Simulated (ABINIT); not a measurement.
Write the native input for ABINIT 10.8.3 (patched build) that does the following.

| Property | Result |
| --- | --- |
| Task | single point |
| Functional | PBE |
| Potentials or basis | JTH PAW PBE v2.0 |
| Cutoff | 435 eV |
| k mesh | 9 × 9 × 7 |
| Occupations | gaussian, width 0.1 eV |
| Spin | no spin polarisation |
| Fine-grid cutoff | 870.764 eV |

NbRh:

```
Rh Nb
1.0
     2.84200    0.00000    0.00000
     0.00000    2.84200    0.00000
     0.00000    0.00000    3.80900
Rh Nb
1 1
Direct
  0.50000 0.50000 0.50000
  0.00000 0.00000 0.00000
```

These files were run (other wordings do the same):

run.abi

```
pp_dirpath "./"
pseudos "Rh.GGA_PBE-JTH.xml, Nb.GGA_PBE-JTH.xml"

acell 3*1.0 Angstrom
rprim
     2.8420000000     0.0000000000     0.0000000000
     0.0000000000     2.8420000000     0.0000000000
     0.0000000000     0.0000000000     3.8090000000
ntypat 2
znucl 45 41
natom 2
typat 1 2
xred
     0.5000000000     0.5000000000     0.5000000000
     0.0000000000     0.0000000000     0.0000000000

ecut 435.382180 eV
pawecutdg 32.0
pawxcdev 0

kptopt 1
ngkpt 9 9 7
nshiftk 1
shiftk 0.0 0.0 0.0

ixc 11

nband 19
occopt 7
tsmear 0.00367493

nstep 100
tolvrs 1.0e-9

iomode 3
prtwf 0
prteig 0
prtebands 0
enunit 1
prtden 1
prtvha 1
prtvclmb 1
prtpot 1
```

Potentials or basis: JTH PAW PBE v2.0.

The run is started by

```console
$ abinit run.abi > log 2>&1
```

It gave:

```
Pressure                                              : 6.7 GPa
Band gap on the k mesh                                : none (metal or under the smearing width)
Valence electrons inside the program's atomic spheres : Rh 14.95; Nb 10.18
```

Wall time 22 s on 1 thread of Intel(R) Xeon(R) Platinum 8488C (Sapphire Rapids), with other jobs on the host, peak memory 0.12 GiB.
